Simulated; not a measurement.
Crystal: Ga2Pt.

```xyz
3
Lattice="0.0000 2.9555 2.9555 2.9555 0.0000 2.9555 2.9555 2.9555 0.0000" Properties=species:S:1:pos:R:3 pbc="T T T"
Pt    0.0000    0.0000    0.0000
Ga    4.4332    4.4332    4.4332
Ga    1.4777    1.4777    1.4777
```

Base run:

```yaml
Program: an electronic-structure code
Functional: r2SCAN
Potentials_or_basis: all-electron LAPW, scalar-relativistic
Cutoff: 285 eV (chosen from the basis error)
Basis_error_allowed: 0.002 eV/atom
k_mesh: 8 × 8 × 8
Occupations: fermi-dirac, width 0.05 eV
Spin: no spin polarisation
```

Its results: pressure 1.6 GPa.

Question: The run is repeated on the same cell with these changes: functional from r2SCAN to LDA. What comes out?

Answer: Pressure -2.8 GPa.

Timing: of two timed runs behind this (inputs of 3 atoms), the shorter needed 15 s of wall time and the longer 17 s, on 2 threads of Arm Neoverse V2. The hosts were shared, and the program was a development build.
